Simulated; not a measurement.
# SrVO3 (Pm-3m): further runs, part 2 of 2

Earlier steps stand in the parts before.

## 5. Band structure, r2SCAN, non-collinear spin, ferromagnetic start, spin-orbit coupling

input.yaml

```yaml
crystal:
  lattice:
    - [3.8409, 0.0, 0.0]
    - [0.0, 3.8409, 0.0]
    - [0.0, 0.0, 3.8409]
  atoms:
    - { symbol: Sr, position: [0.5, 0.5, 0.5] }
    - { symbol: V, position: [0.0, 0.0, 0.0], spin: 2.0, spin_axis: [2.0, 0.0, 0.0] }
    - { symbol: O, position: [0.0, 0.0, 0.5] }
    - { symbol: O, position: [0.0, 0.5, 0.0] }
    - { symbol: O, position: [0.5, 0.0, 0.0] }
hamiltonian:
  xc: r2scan
  pseudopotentials: { kind: paw_fr }
magnetization:
  noncollinear: true
  spin_orbit: true
kpoints:
  mp_grid: { grid: [7, 7, 7] }
  band_path:
    path:
      - [[0.0, 0.0, 0.0], [0.0, 0.5, 0.0], [0.5, 0.5, 0.0], [0.0, 0.0, 0.0], [0.5, 0.5, 0.5], [0.0, 0.5, 0.0]]
      - [[0.5, 0.5, 0.0], [0.5, 0.5, 0.5]]
    npoints: 14
scf:
  occupations: { method: fermi_dirac, width: 0.05 }
  n_extra_bands: 12
output:
  forces: true
  stress: true
  eigenvalues: true
  fatbands: false
  write_density: true
  write_potential: true
  elf: true
  volumetric_format: npy
```

Potentials or basis: built-in PAW.

Started as:

```console
dft run input.yaml --threads 2 --pin off --max-ram 5120MiB --backend cpu --events-out ev --progress --plain --runs-dir out
```

The program printed:

```text
Warning: RAYON_NUM_THREADS=2 ignored (pool sized by the plan → 2); use --threads N
scf.n_extra_bands = 12 over 41 filled bands (N_el = 41.0): the run solves 53 bands
Engine: dft, aarch64-unknown-linux-gnu
Pseudopotentials: kind: paw_fr
Pseudopotential: Sr, paw_fr, valence charge 10, recommended cutoff 500 eV (meta_gga), Sr.paw#standard-fr
Pseudopotential: V, paw_fr, valence charge 13, recommended cutoff 500 eV (meta_gga), V.paw#standard-fr
Pseudopotential: O, paw_fr, valence charge 6, recommended cutoff 500 eV (meta_gga), O.paw#standard-fr
Functional definition: r2SCAN
  parameter k0 = 0.174
  parameter k1 = 0.065
  parameter a1 = 4.9479
  exchange = r2scan_x(k0 = k0, k1 = k1, a1 = a1)
  correlation = r2scan_c
Crystal: 5 atoms, lattice volume = 56.663 Å³
Basis set: ecut = 500 eV, 1419 PW (Γ), exchange–correlation on 120×120×120 points (64 copies of the dense FFT grid, shifted against one another)
Bands: 53, of which v1, the nominal top of the filled ones, is band 41 counted from 1 (40 counted from 0)
Symmetry: 8 space group operations + 8 with time reversal
Magnetic group: BNS 123.345 (UNI 1005), of the structure as read, at distance tolerance 3.8e-5 Å
k-points: 40 of 343 (time reversal used)
Projection manifold: j_resolved (fully-relativistic pseudo-atomic orbitals)
Non-local potential: Sr, projectors of the file, l = 0: 3, l = 1: 4, l = 2: 4
Non-local potential: V, projectors of the file, l = 0: 3, l = 1: 4, l = 2: 6, l = 3: 2
Non-local potential: O, projectors of the file, l = 0: 2, l = 1: 4, l = 2: 2
PAW form: soft (Blöchl's): semilocal exchange-correlation on the pseudo side does not see the compensation charge
PAW frozen core: Sr, regenerated for the run's functional (the file was generated under x = pbe(κ = 0.804, μ = 0.2195149727645171), c = pbe(β = 0.06672455060314922))
[... 48 lines left out ...]
  E_band       = -258.255498
  E_kinetic    = 1114.833004
  E_local      = -2638.712588  (includes V_loc(G=0)·N_el)
  E_nonlocal   = 293.056210
  E_hartree    = 982.796095
  E_xc         = -514.130106
  E_vxc        = -683.717110  (∫ρ·V_xc dr)
  E_paw        = -4308.252072  (= ΣΔE_a)
  E_vpaw       = -351.253013  (= ΣTr[D̂ρ^β])
  E_aug_tail   = 0.003307  (compensation charges beyond the density's cutoff)
  E_vtau       = 41.941053  (kinetic-family band-sum trace: ∫τ·v_τ [+ j·A + Jᵃ·Aᵃ] dr)
  E_ewald      = -3109.057044
  E_core_change = -0.507928  (= ΣΔE_core)
  E_smearing   = -0.021266  (= −TS)
  E_closure    = 0.000000  (closes the sum)
  Σ components = -8179.992387   (vs F -8179.992387, Δ=0.00e0)
--- Forces (eV/Å), atoms counted from 1 ---
  atom   1  Sr     0.00000000    -0.00000000    -0.00000000
  atom   2  V     -0.00000000    -0.00000000     0.00000000
  atom   3  O      0.00000000    -0.00000000     0.00000000
  atom   4  O      0.00000000    -0.00000000     0.00000000
  atom   5  O      0.00000000    -0.00000000    -0.00000000
  max |Σ_I F_I| component: 4.00e-19 eV/Å
--- Stress (GPa, compression-positive) ---
        0.073119       0.000000       0.000000
        0.000000       0.077509       0.000000
        0.000000       0.000000       0.077509
  P = ⅓ Tr σ = 0.0760 GPa (0.760 kbar)
--- Band table (eV; the first three rows and the last of 40) ---
  k-point 0: bands = ["-56.8106", "-55.4324", "-29.8596", "-29.6203", "-29.2201", "-28.2745", "-28.0369", "-27.8493", "-23.3138", "-23.3127", "-8.5679", "-8.5523", "-7.4196", "-7.4194", "-7.3795", "-7.3794", "-5.4785", "-5.4781", "-4.3586", "-4.3579", "-4.3573", "-4.3567", "6.8712", "6.8807", "6.9526", "6.9646", "6.9738", "6.9816", "8.8785", "8.8828", "8.8877", "8.9186", "8.9256", "8.9306", "9.7288", "9.7418", "9.7860", "9.8100", "9.8230", "9.8332", "10.7064", "10.7198", "10.7337", "12.3317", "12.3456", "12.3586", "13.5394", "13.5396", "14.1282", "14.1286", "16.3639", "16.3640", "16.3671"]
  k-point 1: bands = ["-56.8105", "-55.4323", "-29.8623", "-29.6203", "-29.2234", "-28.2779", "-28.0367", "-27.8533", "-23.3076", "-23.3066", "-8.5625", "-8.5470", "-7.4344", "-7.4118", "-7.3984", "-7.3717", "-5.4272", "-5.4269", "-4.3449", "-4.3449", "-4.2789", "-4.2785", "6.6214", "6.6697", "6.9000", "6.9009", "6.9610", "6.9611", "8.5526", "8.5526", "8.6392", "8.6394", "8.7086", "8.7473", "9.1652", "9.1756", "9.6069", "9.6069", "9.6490", "9.6490", "10.7363", "11.2958", "11.2963", "12.3703", "12.7611", "12.7611", "13.5435", "14.1331", "14.2122", "14.7530", "16.7188", "16.7222", "16.7381"]
  k-point 2: bands = ["-56.8103", "-55.4320", "-29.8687", "-29.6202", "-29.2305", "-28.2857", "-28.0364", "-27.8619", "-23.2934", "-23.2927", "-8.6053", "-8.5882", "-7.3941", "-7.3749", "-7.3541", "-7.3482", "-5.3392", "-5.3384", "-4.3160", "-4.3160", "-4.1045", "-4.1034", "5.9485", "6.0394", "6.8878", "6.8878", "6.9458", "6.9458", "7.9276", "7.9276", "8.1495", "8.1496", "8.2296", "8.2348", "8.3526", "8.3895", "9.4263", "9.4263", "9.4676", "9.4677", "10.7739", "12.1354", "12.1361", "12.4297", "13.5302", "13.5402", "13.5599", "14.1408", "15.2624", "15.7761", "17.5815", "17.5833", "17.6286"]
  k-point 39: bands = ["-56.8092", "-55.4307", "-29.8864", "-29.6481", "-29.2500", "-28.3088", "-28.0725", "-27.8861", "-23.2377", "-23.2367", "-7.3697", "-7.3522", "-7.2475", "-7.2376", "-7.2160", "-7.2067", "-5.6588", "-5.6581", "-4.6382", "-4.6365", "-4.5737", "-4.5727", "5.0020", "5.1059", "5.6052", "5.6060", "5.7344", "5.7351", "6.0176", "6.1126", "6.1594", "6.2835", "6.3856", "6.4216", "9.9893", "9.9969", "10.0341", "10.0422", "10.0828", "10.1284", "13.1632", "13.1776", "13.1890", "14.6993", "14.7146", "14.7279", "17.7054", "17.7058", "18.1051", "18.1071", "18.3578", "18.4142", "18.4268"]
```

Wall time 1.8 min (2 threads of Arm Neoverse V2, shared host); peak memory 0.83 GiB.

Results:

```yaml
Free_energy: -8179.9924 eV
Pressure: 0.1 GPa
Band_gap_on_the_k_mesh: none (metal or under the smearing width)
Net_moment: 1.00 μB per cell
Absolute_moment: 1.15 μB per cell
```

Levels at the corners of the path, in eV from the Fermi level:
```csv
point,band 39,band 40,band 41,band 42,band 43,band 44
Γ,-2.38,-2.37,-1.50,-1.48,-1.47,0.13
X,-2.85,-2.85,-1.39,0.28,0.54,0.54
M,-2.14,-2.09,0.50,0.50,0.82,1.97
Γ,-2.38,-2.37,-1.50,-1.48,-1.47,0.13
R,-2.00,-2.00,1.05,1.06,1.07,2.59
X,-2.85,-2.85,-1.39,0.28,0.54,0.54
M,-2.14,-2.09,0.50,0.50,0.82,1.97
R,-2.00,-2.00,1.05,1.06,1.07,2.59
```

Moments on the atoms (μB; x, y, z):
```
Sr  0.00 0.00 0.00
V   0.92 0.00 0.00
O   0.10 0.00 0.00
O   0.10 0.00 0.00
O   0.10 0.00 0.00
```

Caveat: the magnetic or orbital state may not be the lowest; semilocal functionals often make such compounds metallic where correlation or magnetic order opens a gap, which also shifts bond lengths; the PAW data sets come from PBE, with cores solved anew for the run's functional, which leaves a small shift of forces and pressure. With open d or f shells a metallic result of r2SCAN can be an artefact of self-interaction; +U or a hybrid may open a gap.

## 6. Overview

| task | level | spin | U | cell | cutoff (eV) | points for each segment of the path | hubbard projectors | double counting | gap on the mesh (eV) | pressure (GPa) | moment (μB) |
| --- | --- | --- | --- | --- | --- | --- | --- | --- | --- | --- | --- |
| band structure | LDA | collinear, ferromagnetic start | - | as given | 420 | 14 | - | - | none | -10.5 | 0.00 |
| relaxation of cell and atoms | PBEsol+U | collinear, ferromagnetic start | V d U = 4.5 eV | relaxed | 420 | - | ortho-atomic (the default) | fll (the default) | none | 0.0 | 1.00 |
| band structure | r2SCAN | non-collinear, ferromagnetic start, SOC | - | as given | 500 | 14 | - | - | none | 0.1 | 1.00 |

Alike in all rows: potentials or basis built-in PAW; k mesh 7 × 7 × 7; smearing fermi-dirac 0.05 eV.

Caveats: the PAW data sets come from PBE, with cores solved anew for the run's functional, which leaves a small shift of forces and pressure; semilocal functionals often make such compounds metallic where correlation or magnetic order opens a gap, which also shifts bond lengths (some runs); the magnetic or orbital state may not be the lowest (some runs); the starting moments weren't kept (some runs); the plane-wave basis is chosen anew once the cell has moved, so the energies of steps on either side of that aren't comparable (some runs).

Absolute energies hang on the potentials; compare differences alone.
